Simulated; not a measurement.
Single points with r2SCAN, PAW, spin-restricted, at the geometries given.

Task: Rank them by pressure, from most stretched to most compressed.
A.
TePb (500 eV, 7×7×7 mesh on the cell that ran, as a rule the primitive one, fermi-dirac 0.1 eV)
```
Pb Te
1.0
     0.00000    3.21127    3.21127
     3.21127    0.00000    3.21127
     3.21127    3.21127    0.00000
Pb Te
1 1
Direct
  0.00000 0.00000 0.00000
  0.50000 0.50000 0.50000
```
B.
LuAu (500 eV, 10×10×10 mesh on the cell that ran, as a rule the primitive one, fermi-dirac 0.1 eV)
Space group Pm-3m (No. 221). a = 3.503 Å, b = 3.503 Å, c = 3.503 Å, α = 90.00°, β = 90.00°, γ = 90.00°
```csv
atom,site,symmetry,x,y,z
Au,1a,m-3m,0.0000,0.0000,0.0000
Lu,1b,m-3m,0.5000,0.5000,0.5000
```
C.
Sc (500 eV, 13×13×13 mesh on the cell that ran, as a rule the primitive one, fermi-dirac 0.1 eV)
```cif
data_structure
_symmetry_space_group_name_H-M 'Fm-3m'
_symmetry_Int_Tables_number 225
_cell_length_a 4.5067
_cell_length_b 4.5067
_cell_length_c 4.5067
_cell_angle_alpha 90.000
_cell_angle_beta 90.000
_cell_angle_gamma 90.000
_cell_volume 91.53
loop_
_atom_site_label
_atom_site_type_symbol
_atom_site_symmetry_multiplicity
_atom_site_Wyckoff_symbol
_atom_site_fract_x
_atom_site_fract_y
_atom_site_fract_z
_atom_site_occupancy
Sc1 Sc 4 a 0.00000 0.00000 0.00000 1
```

Result: B (0.3 GPa), A (2.5 GPa), C (5.7 GPa).

Origins: LuAu, a database entry at a rescaled volume; TePb, a known structure type with other elements, at an estimated volume; Sc, a known structure type with other elements, at an estimated volume. Caveats for one or more cells: many states at the Fermi level without spin polarisation, so a magnetic state may lie lower.

Time and hardware: 3 timed runs behind this took 13 to 19 s of wall time each, on one thread (processor not recorded). The program was a development build.
